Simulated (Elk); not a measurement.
# MgTe (F-43m) in Elk: tuning mixer

Aim: find the choice of mixer that runs MgTe fastest, at PBE. This setting moves, with any that are tied to it; all else stays.

All numbers are computed with Elk 11.2.3 (patched build); they aren't measurements. Logs are shortened: lines on timing, memory, paths and dates and some standing lists are left out, and cuts for length are marked.

### 1 Starting point

The structure is cubic, space group F-43m (No. 216). Conventional cell: a = 6.464 Å, b = 6.464 Å, c = 6.464 Å, α = 90.00°, β = 90.00°, γ = 90.00°. Te (site symmetry -43m) is surrounded by 4 Mg at 2.80 Å. Mg (site symmetry -43m) has 4 Te at 2.80 Å as nearest neighbours.

The cell comes from a database or a generator and needn't be the stable form of this composition.

### 2 With mixer Broyden

The input, elk.in:

```
tasks
  0

xctype
  20

rgkmax
  8.0

gmaxvr
  14.0

lmaxapw
  9

lmaxo
  8

nrmtscf
  1.5

nempty
  8

epspot
  1e-06

epsengy
  1e-05

maxscl
  80

stype
  3

swidth
  0.001837466

mixtype
  3

tforce
  .true.

sppath
  './'

avec
  0.00000000000 6.10759261228 6.10759261228
  6.10759261228 0.00000000000 6.10759261228
  6.10759261228 6.10759261228 0.00000000000

atoms
  2
  'Te.in'
  1
  0.2500000000 0.2500000000 0.2500000000   0.000 0.000 0.000
  'Mg.in'
  1
  0.0000000000 0.0000000000 0.0000000000   0.000 0.000 0.000

ngridk
  7 7 7
```

The input, Te.in:

```
 'Te'                                       : spsymb
 'tellurium'                                : spname
  -52.0000                                  : spzn
   232600.5708                              : spmass
  0.277350E-06    2.6000    40.9670    600    : rminsp, rmt, rmaxsp, nrmt
  17                                        : nstsp
   1   0   1   2.00000  T                   : nsp, lsp, ksp, occsp, spcore
   2   0   1   2.00000  T
   2   1   1   2.00000  T
   2   1   2   4.00000  T
   3   0   1   2.00000  T
   3   1   1   2.00000  T
   3   1   2   4.00000  T
   3   2   2   4.00000  T
   3   2   3   6.00000  T
   4   0   1   2.00000  T
   4   1   1   2.00000  T
   4   1   2   4.00000  T
   4   2   2   4.00000  F
   4   2   3   6.00000  F
   5   0   1   2.00000  F
   5   1   1   2.00000  F
   5   1   2   2.00000  F
   1                                        : apword
    0.1500   0  F                           : apwe0, apwdm, apwve
   0                                        : nlx
   5                                        : nlorb
   0   2                                    : lorbl, lorbord
    0.1500   0  F                           : lorbe0, lorbdm, lorbve
    0.1500   1  F
   1   2                                    : lorbl, lorbord
    0.1500   0  F                           : lorbe0, lorbdm, lorbve
    0.1500   1  F
   2   2                                    : lorbl, lorbord
    0.1500   0  F                           : lorbe0, lorbdm, lorbve
    0.1500   1  F
   2   2                                    : lorbl, lorbord
    0.1500   0  F                           : lorbe0, lorbdm, lorbve
   -1.5022   0  T
   0   2                                    : lorbl, lorbord
    0.1500   0  F                           : lorbe0, lorbdm, lorbve
   -0.5594   0  T
```

The input, Mg.in:

```
 'Mg'                                       : spsymb
 'magnesium'                                : spname
  -12.0000                                  : spzn
   44305.30466                              : spmass
  0.577350E-06    2.2000    43.7580    400    : rminsp, rmt, rmaxsp, nrmt
   5                                        : nstsp
   1   0   1   2.00000  T                   : nsp, lsp, ksp, occsp, spcore
   2   0   1   2.00000  F
   2   1   1   2.00000  F
   2   1   2   4.00000  F
   3   0   1   2.00000  F
   1                                        : apword
    0.1500   0  F                           : apwe0, apwdm, apwve
   0                                        : nlx
  5    : nlorb
   0   2                                    : lorbl, lorbord
    0.1500   0  F                           : lorbe0, lorbdm, lorbve
    0.1500   1  F
   1   2                                    : lorbl, lorbord
    0.1500   0  F                           : lorbe0, lorbdm, lorbve
    0.1500   1  F
   0   2                                    : lorbl, lorbord
    0.1500   0  F                           : lorbe0, lorbdm, lorbve
   -2.9139   0  T
   1   2                                    : lorbl, lorbord
    0.1500   0  F                           : lorbe0, lorbdm, lorbve
   -1.7134   0  T
   2   2
    0.3000   0  F
    0.3000   1  F
```

Potentials or basis: APW+lo.

Launch:

```
$ OMP_NUM_THREADS=16 elk
```

INFO.OUT:

```text
┌─────────────────────────┐
│ Elk code version 11.2.3 │
└─────────────────────────┘

All units are atomic (Hartree, Bohr, etc.)

┌─────────────────────────────────────────────────┐
│ Ground-state run starting from atomic densities │
└─────────────────────────────────────────────────┘

Lattice vectors :
   0.000000000       6.107592612       6.107592612
   6.107592612       0.000000000       6.107592612
   6.107592612       6.107592612       0.000000000

Reciprocal lattice vectors :
 -0.5143749515      0.5143749515      0.5143749515
  0.5143749515     -0.5143749515      0.5143749515
  0.5143749515      0.5143749515     -0.5143749515

Unit cell volume      :    455.6592374
Brillouin zone volume :   0.5443765715

Muffin-tin inner radius fraction :   0.1000000000E-01

Nuclei treated as point charges

Species : 1 (Te)
 parameters loaded from : Te.in
 name : tellurium
 nuclear charge    :   -52.00000000
 electronic charge :    52.00000000
 atomic mass :    232600.5708
 muffin-tin radius :    2.600000000
 number of radial points in muffin-tin :    897
 inner part over the whole radius :   0.9944717976E-02
 number on inner part of muffin-tin    :    646
 approximate nuclear radius :   0.8944870508E-04
 number of mesh points to nuclear radius :    338
 atomic positions (lattice), magnetic fields (Cartesian) :
  1 :   0.00000000  0.00000000  0.00000000    0.00000000  0.00000000  0.00000000

Species : 2 (Mg)
 parameters loaded from : Mg.in
 name : magnesium
 nuclear charge    :   -12.00000000
 electronic charge :    12.00000000
 atomic mass :    44305.30466
 muffin-tin radius :    2.200000000
 number of radial points in muffin-tin :    597
 inner part over the whole radius :   0.9846567034E-02
 number on inner part of muffin-tin    :    420
 approximate nuclear radius :   0.5710277704E-04
 number of mesh points to nuclear radius :    193
 atomic positions (lattice), magnetic fields (Cartesian) :
  1 :   0.75000000  0.75000000  0.75000000    0.00000000  0.00000000  0.00000000

Total number of atoms per unit cell :    2
Total muffin-tin volume :    118.2244147
 ratio of muffin-tin to unit cell volume :   0.2594579568

Spin treatment :
 spin-unpolarised

Number of Bravais lattice symmetries :   48
Number of crystal symmetries         :   24
Crystal has no inversion symmetry
Complex Hermitian eigensolver will be used

k-point grid :      7     7     7
k-point offset :    0.000000000       0.000000000       0.000000000
k-point set is reduced with full crystal symmetry group
Total number of k-points :       30

Muffin-tin radius times maximum |G+k| :    8.000000000
 using average radius
Maximum |G+k| for APW functions       :    3.333333333
Maximum (1/2)|G+k|²                   :    5.555555556
Maximum |G| for potential and density :    14.00000000
Constant for pseudocharge density :    9
 order of it for each species :   16  16
 order of it for pair densities of each species (exact exchange by exxq0 0: 18) :   15  11
Radial integration step length :    1

G-vector grid sizes :     40    40    40
Number of G-vectors :    21187

Maximum angular momentum used for
 APW functions            :    9
 outer part of muffin-tin :    8
 inner part of muffin-tin :    2

Total nuclear charge    :   -64.00000000
Total core charge       :    38.00000000
Total valence charge    :    26.00000000
Total excess charge     :    0.000000000
Total electronic charge :    64.00000000

Effective Wigner radius, rₛ :    1.193412361

Number of empty states         :     16
Total number of valence states :     30
Total number of core states    :     38

Third-order local-orbitals added for an l without core states : T
Total number of local-orbitals :     36

Exchange-correlation functional :     20     0     0
[... 21 lines left out ...]

Energies :
 Fermi                       :     0.15897615219209E-01
 sum of occupied eigenvalues :     -4244.6230350668
 electron kinetic            :      7388.9632781871
 core electron kinetic       :      7155.5366228014
 Coulomb                     :     -14193.939836034
 Coulomb potential           :     -11375.481867694
 nuclear-nuclear             :     -575.45190758075
 electron-nuclear            :     -15869.256034339
 Madelung                    :     -8506.1989021875
 xc potential                :     -258.10444556036
 exchange                    :     -189.44180660191
 correlation                 :     -3.2493607727464
 electron entropic           :    -0.40719608700081E-11
 total energy                :     -6997.6677252219

Density of states at Fermi energy :   0.5448005606E-07
 (states/Hartree/unit cell)

Estimated indirect band gap :   0.1001290208
 from k-point 1 to k-point 1
Estimated direct band gap   :   0.1001290208
 at k-point 1

Charges :
 core                        :    38.00000000
 valence                     :    26.00000000
 interstitial                :    3.388800523
 muffin-tins (core leakage)
  species : 1 (Te)
   atom 1                    :    50.19043665     (  0.4051858371E-03)
  species : 2 (Mg)
   atom 1                    :    10.42076283     ( -0.3406489122E-06)
 total in muffin-tins        :    60.61119948
 total calculated charge     :    63.99961645
 total charge                :    64.00000000
 error                       :   0.3835532710E-03

┌─────────────────┐
│ Loop number : 2 │
└─────────────────┘

Energies :
 Fermi                       :     0.16770601046038E-01
 sum of occupied eigenvalues :     -4244.5597364175
 electron kinetic            :      7386.5897570379
 core electron kinetic       :      7153.8905054306
 Coulomb                     :     -14193.925073280
 Coulomb potential           :     -11375.492638549
 nuclear-nuclear             :     -575.45190758075
 electron-nuclear            :     -15869.214414002
 Madelung                    :     -8506.1787540053
 xc potential                :     -255.65685490591
 exchange                    :     -189.44101264026
 correlation                 :     -3.2493578144758
 electron entropic           :    -0.40717744414534E-11
 total energy                :     -7000.0256866968

Density of states at Fermi energy :   0.5448050802E-07
 (states/Hartree/unit cell)

Estimated indirect band gap :   0.9998127050E-01
 from k-point 1 to k-point 1
Estimated direct band gap   :   0.9998127050E-01
 at k-point 1

Charges :
 core                        :    38.00000000
 valence                     :    26.00000000
 interstitial                :    3.389818500
 muffin-tins (core leakage)
  species : 1 (Te)
   atom 1                    :    50.18893758     (  0.4052363089E-03)
  species : 2 (Mg)
   atom 1                    :    10.42124392     ( -0.3406489082E-06)
 total in muffin-tins        :    60.61018150
 total calculated charge     :    63.99961635
 total charge                :    64.00000000
 error                       :   0.3836489035E-03

RMS change in Kohn-Sham potential (target) :   0.4655383426     (  0.1000000000E-05)
Absolute change in total energy (target)   :    2.357961475     (  0.1000000000E-04)

[... 13 loops left out; their totals and residuals stand in TOTENERGY.OUT and RMSDVS.OUT ...]

┌──────────────────┐
│ Loop number : 16 │
└──────────────────┘

Energies :
 Fermi                       :     0.10937003397111
 sum of occupied eigenvalues :     -4238.5423505519
 electron kinetic            :      7388.4815680185
 core electron kinetic       :      7155.0740766792
 Coulomb                     :     -14193.137400562
 Coulomb potential           :     -11375.803011355
 nuclear-nuclear             :     -575.45190758075
 electron-nuclear            :     -15867.167827514
 Madelung                    :     -8505.2358948846
 xc potential                :     -251.22090721541
 exchange                    :     -189.40276108528
 correlation                 :     -3.2494170170674
 electron entropic           :    -0.40596252021085E-11
 total energy                :     -6997.3080106460

Density of states at Fermi energy :   0.5448184215E-07
 (states/Hartree/unit cell)

Estimated indirect band gap :   0.8892943182E-01
 from k-point 1 to k-point 1
Estimated direct band gap   :   0.8892943182E-01
 at k-point 1

Charges :
 core                        :    38.00000000
 valence                     :    26.00000000
 interstitial                :    3.444907948
 muffin-tins (core leakage)
  species : 1 (Te)
   atom 1                    :    50.10166846     (  0.4036446916E-03)
  species : 2 (Mg)
   atom 1                    :    10.45342359     ( -0.3406489091E-06)
 total in muffin-tins        :    60.55509205
 total calculated charge     :    63.99961302
 total charge                :    64.00000000
 error                       :   0.3869832514E-03

RMS change in Kohn-Sham potential (target) :   0.7919112221E-08 (  0.1000000000E-05)
Absolute change in total energy (target)   :   0.2620929990E-05 (  0.1000000000E-04)

Convergence targets achieved

┌──────────────────┐
│ Loop number : 17 │
└──────────────────┘

Energies :
 Fermi                       :     0.10937003755244
 sum of occupied eigenvalues :     -4238.5423504562
 electron kinetic            :      7388.4815681529
 core electron kinetic       :      7155.0740766538
 Coulomb                     :     -14193.137400597
 Coulomb potential           :     -11375.803011303
 nuclear-nuclear             :     -575.45190758075
 electron-nuclear            :     -15867.167827623
 Madelung                    :     -8505.2358949457
 xc potential                :     -251.22090730629
 exchange                    :     -189.40276108670
 correlation                 :     -3.2494170174089
 electron entropic           :    -0.40596252508556E-11
 total energy                :     -6997.3080105484

Density of states at Fermi energy :   0.5448184253E-07
 (states/Hartree/unit cell)

Estimated indirect band gap :   0.8892942685E-01
 from k-point 1 to k-point 1
Estimated direct band gap   :   0.8892942685E-01
 at k-point 1

Charges :
 core                        :    38.00000000
 valence                     :    26.00000000
 interstitial                :    3.444907954
 muffin-tins (core leakage)
  species : 1 (Te)
   atom 1                    :    50.10166845     (  0.4036446881E-03)
  species : 2 (Mg)
   atom 1                    :    10.45342359     ( -0.3406489082E-06)
 total in muffin-tins        :    60.55509205
 total calculated charge     :    63.99961302
 total charge                :    64.00000000
 error                       :   0.3869832478E-03

┌──────────────────────────────┐
│ Self-consistent loop stopped │
└──────────────────────────────┘

Warning : core states of species 1 leak from the muffin-tin :   0.4036446881E-03

Wrote STATE.OUT

Warning : forces can be off the total's slope at a low rgkmax or by a GGA

Forces :
 species :    1 (Te)
  atom :    1
   Hellmann-Feynman          :    -0.00000000   -0.00000000    0.00000000
   IBS                       :     0.00000000    0.00000000   -0.00000000
   total force               :     0.00000000   -0.00000000   -0.00000000
   total magnitude           :     0.00000000
 species :    2 (Mg)
  atom :    1
   Hellmann-Feynman          :    -0.00000000    0.00000000   -0.00000000
   IBS                       :     0.00000000   -0.00000000    0.00000000
   total force               :    -0.00000000    0.00000000    0.00000000
   total magnitude           :     0.00000000
```

Run time: 8.7 s. Hardware: 16 threads of Arm Neoverse N1, host not shared; peak memory 0.27 GiB.

Results:

| Quantity | Value |
| --- | --- |
| Free energy | -190406.4510 eV |
| Band gap on the k mesh | 2.42 eV, direct |

### 3 With mixer Broyden, history 3

elk.in, as its differences from that of step 2:

```diff
@@ -42,2 +42,5 @@
 
+mixsdb
+  3
+
 tforce
```

Te.in is that of step 2.

Mg.in is that of step 2.

Potentials or basis: APW+lo.

Launch:

```
$ OMP_NUM_THREADS=16 elk
```

Run time: 8.2 s. Hardware: 16 threads of Arm Neoverse N1, host not shared; peak memory 0.27 GiB.

It converged, with:

```yaml
Free_energy: -190406.4509 eV
Band_gap_on_the_k_mesh: 2.42 eV, direct
```

### 4 With mixer Broyden, history 10

elk.in, as its differences from that of step 3:

```diff
@@ -43,3 +43,3 @@
 mixsdb
-  3
+  10
```

Te.in is that of step 3.

Mg.in is that of step 3.

Launch:

```
$ OMP_NUM_THREADS=16 elk
```

Wall time 8.6 s (16 threads of Arm Neoverse N1, host not shared); peak memory 0.27 GiB.

The run converged. Its results:

| Property | Result |
| --- | --- |
| Free energy | -190406.4510 eV |
| Band gap on the k mesh | 2.42 eV, direct |

### 5 With mixer adaptive linear

elk.in, as its differences from that of step 4:

```diff
@@ -40,6 +40,3 @@
 mixtype
-  3
-
-mixsdb
-  10
+  1
```

Te.in is that of step 4.

Mg.in is that of step 4.

Launch:

```
$ OMP_NUM_THREADS=16 elk
```

Wall time 11 s (16 threads of Arm Neoverse N1, host not shared); peak memory 0.27 GiB.

The run converged. Its results:

* Free energy: -190406.4510 eV
* Band gap on the k mesh: 2.42 eV, direct

### 6 With mixer adaptive linear, beta0 0.2

elk.in, as its differences from that of step 5:

```diff
@@ -42,2 +42,5 @@
 
+beta0
+  0.2
+
 tforce
```

Te.in is that of step 5.

Mg.in is that of step 5.

Potentials or basis: APW+lo.

Launch:

```
$ OMP_NUM_THREADS=16 elk
```

It took 7.7 s on 16 threads of Arm Neoverse N1, host not shared; peak memory 0.27 GiB.

Results (log left out):

* Free energy: -190406.4510 eV
* Band gap on the k mesh: 2.42 eV, direct

### 7 With mixer linear 0.1

elk.in, as its differences from that of step 6:

```diff
@@ -40,6 +40,6 @@
 mixtype
-  1
+  0
 
 beta0
-  0.2
+  0.1
```

Te.in is that of step 6.

Mg.in is that of step 6.

Launch:

```
$ OMP_NUM_THREADS=16 elk
```

Run time: 37 s. Hardware: 16 threads of Arm Neoverse N1, host not shared; peak memory 0.27 GiB.

The calculation stopped without meeting its thresholds.

### 8 With mixer linear 0.3

elk.in, as its differences from that of step 7:

```diff
@@ -43,3 +43,3 @@
 beta0
-  0.1
+  0.3
```

Te.in is that of step 7.

Mg.in is that of step 7.

Launch:

```
$ OMP_NUM_THREADS=16 elk
```

Run time: 19 s. Hardware: 16 threads of Arm Neoverse N1, host not shared; peak memory 0.27 GiB.

The run converged. Its results:

```
Free energy            : -190406.4511 eV
Band gap on the k mesh : 2.42 eV, direct
```

### 9 With mixer Broyden on the density

elk.in, as its differences from that of step 8:

```diff
@@ -40,6 +40,6 @@
 mixtype
-  0
+  3
 
-beta0
-  0.3
+mixrho
+  .true.
```

Te.in is that of step 8.

Mg.in is that of step 8.

Potentials or basis: APW+lo.

Launch:

```
$ OMP_NUM_THREADS=16 elk
```

It took 8.6 s on 16 threads of Arm Neoverse N1, host not shared; peak memory 0.27 GiB.

Results (log left out):

```
Free energy            : -190406.4510 eV
Band gap on the k mesh : 2.42 eV, direct
```

### 10 Result

```tsv
mixer	energy less the last converged row (meV/atom)	SCF cycles	wall time (s)	peak memory (GiB)
Broyden	0.00	17	8.7	0.27
Broyden, history 3	0.01	16	8.2	0.27
Broyden, history 10	0.01	17	8.6	0.27
adaptive linear	0.00	22	11	0.27
adaptive linear, beta0 0.2	-0.01	15	7.7	0.27
linear 0.1	not converged	-	-	-
linear 0.3	-0.05	39	19	0.27
Broyden on the density	0.00	17	8.6	0.27
```

Fastest here: adaptive linear, beta0 0.2 (7.7 s), level within noise with Broyden, Broyden, history 3, Broyden, history 10, Broyden on the density; slowest of those that converged: linear 0.3 (19 s). These are single runs, one after another on one machine, so differences under about a fifth mean little.

Caveats: spin-orbit coupling is left out, which moves the levels of the heavy elements; some core charge leaks from the spheres.
